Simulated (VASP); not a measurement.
MgRh under changes of volume

One of the cells (15.182 Å³/atom); the others are scaled copies at fixed shape and fractional positions:

```xyz
2
Lattice="3.1197 0.0000 0.0000 0.0000 3.1197 0.0000 0.0000 0.0000 3.1197" Properties=species:S:1:pos:R:3 pbc="T T T"
Rh    1.5599    1.5599    1.5599
Mg    0.0000    0.0000    0.0000
```

| Property | Result |
| --- | --- |
| Program | VASP 6.6.1 |
| Functional | PBE |
| Potentials or basis | VASP PAW PBE potentials, release 64 (Rh_pv, Mg) |
| Cutoff | 520 eV |
| k mesh | 9 × 9 × 9 |
| Occupations | fermi-dirac, width 0.05 eV |
| Spin | no spin polarisation |

```tsv
volume (Å³/atom)	energy over the lowest point (meV/atom)	pressure (GPa)
13.991	40.86	11.7
14.289	22.33	8.3
14.586	9.74	5.3
15.182	0.00	0.1
15.479	1.79	-2.1
15.777	?	?
```

Q: What does the run at 15.777 Å³/atom give?

A: Energy over the lowest point 7.43 meV/atom; pressure -4.0 GPa.

Worked out: A Birch-Murnaghan fit of order 3 (a polynomial in V^(-2/3)) to the other rows has its minimum at 15.20 Å³/atom with B0 = V·E''(V) = 117 GPa and B' = 4.5. It gives 7.46 meV/atom at 15.777 Å³/atom, against the run's 7.43, and -dE/dV = -4.0 GPa, against -4.0.

Energies are extrapolated to zero smearing.

Run times: 6 timed runs behind this (PBE equation of state; inputs of 2 atoms) needed 8 to 14 s of wall time each (median 9.4 s), on one MPI rank of Intel Xeon Platinum 8488C (Sapphire Rapids). Launch command: `mpirun -np 1 vasp_std > vasp.out`. The hosts were shared, so the times are rough.
